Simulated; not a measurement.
# TaF3: response to strain

TaF3 is deformed so: equal xx and yy strain of -2 %. What stress and forces result, by LAPW, PAW and all-electron datasets made for the crystal?

Program: an electronic-structure code. Level of theory: DFT LDA, scalar-relativistic. These are calculated values, not measurements.

## Step 1: Starting point

Symmetry: Pm-3m, No. 221, cubic system. Conventional cell: a = 3.901 Å, b = 3.901 Å, c = 3.901 Å, α = 90.00°, β = 90.00°, γ = 90.00°. Ta (site symmetry m-3m) has 6 F at 1.95 Å in its first shell of neighbours. Around F (site symmetry 4/mmm) lie 2 Ta at 1.95 Å.

Coordinates:

```
Ta F
1.0
     3.90120    0.00000    0.00000
     0.00000    3.90120    0.00000
     0.00000    0.00000    3.90120
Ta F
1 3
Direct
  0.00000 0.00000 0.00000
  0.50000 0.00000 0.00000
  0.00000 0.50000 0.00000
  0.00000 0.00000 0.50000
```

Atoms are numbered in the order of the input: Ta1, F2, F3, F4.

## Step 2: After the deformation

Space group Pm-3m before, P4/mmm after.

## Step 3: All-electron LAPW

File input.yaml:

```yaml
crystal:
  lattice:
    - [3.823176, 0.0, 0.0]
    - [0.0, 3.823176, 0.0]
    - [0.0, 0.0, 3.9012]
  atoms:
    - { symbol: Ta, position: [0.0, 0.0, 0.0] }
    - { symbol: F, position: [0.5, 0.0, 0.0] }
    - { symbol: F, position: [0.0, 0.5, 0.0] }
    - { symbol: F, position: [0.0, 0.0, 0.5] }
kpoints:
  mp_grid: { grid: [7, 7, 7] }
  band_path:
    path:
      - [0.0, 0.0, 0.0]
      - [0.0, 0.5, 0.0]
      - [0.5, 0.5, 0.0]
      - [0.0, 0.0, 0.0]
      - [0.0, 0.0, 0.5]
      - [0.0, 0.5, 0.5]
      - [0.5, 0.5, 0.5]
      - [0.0, 0.0, 0.5]
      - [0.0, 0.5, 0.0]
    npoints: 5
scf:
  occupations: { method: fermi_dirac, width: 0.03 }
hamiltonian:
  xc: lda
  pseudopotentials: { kind: all_electron, lapw: { basis_error: 0.001 } }
output:
  forces: true
  stress: true
  eigenvalues: true
```

Launch:

```console
> dft run input.yaml --threads 1 --pin off --max-ram 4096MiB --backend cpu --events-out ev --progress --plain --runs-dir out
```

## Step 4: PAW with frozen cores

File input.yaml:

```yaml
crystal:
  lattice:
    - [3.823176, 0.0, 0.0]
    - [0.0, 3.823176, 0.0]
    - [0.0, 0.0, 3.9012]
  atoms:
    - { symbol: Ta, position: [0.0, 0.0, 0.0] }
    - { symbol: F, position: [0.5, 0.0, 0.0] }
    - { symbol: F, position: [0.0, 0.5, 0.0] }
    - { symbol: F, position: [0.0, 0.0, 0.5] }
kpoints:
  mp_grid: { grid: [7, 7, 7] }
scf:
  occupations: { method: fermi_dirac, width: 0.03 }
hamiltonian:
  xc: lda
  pseudopotentials: { kind: paw }
output:
  forces: true
  stress: true
  eigenvalues: true
  efg: { contact_densities: true }
```

## Step 5: Datasets made for this crystal

Changes to input.yaml since step 4:

```diff
@@ -16,3 +16,3 @@
   xc: lda
-  pseudopotentials: { kind: paw }
+  pseudopotentials: { kind: all_electron, datasets: crystal }
 output:
```

(Steps that only read results are left out.)

Q: Predict the outcome of this session. Wanted: pressure; largest shear or deviatoric stress.

**Answer**, as computed:

| quantity | value |
| --- | --- |
| pressure | LAPW 24.11, PAW 24.19, crystal datasets 24.11 GPa |
| largest shear or deviatoric stress (LAPW) | 6.13 GPa |

In words: The largest part of the stress beyond the pressure is 6.13 GPa in size, in the zz component; the atoms are carried along and not relaxed. No run of the undeformed cell stands beside it, so pressure and stress hold what the given cell had before the change, as far as its symmetry allows. PAW: stress within 0.10 GPa of LAPW. Crystal datasets: stress within 0.01 GPa of LAPW. Spin-orbit coupling is left out, though the cell holds Ta; in elements this heavy it can shift bands and gaps by tenths of an eV.

Timing: 3 timed runs behind this (inputs of 4 atoms) needed 2.5 s to 1.8 min of wall time each, on one thread of Arm Neoverse V1 or Intel Xeon 6975P-C (Granite Rapids). The hosts were shared with other jobs. The program was a development build.
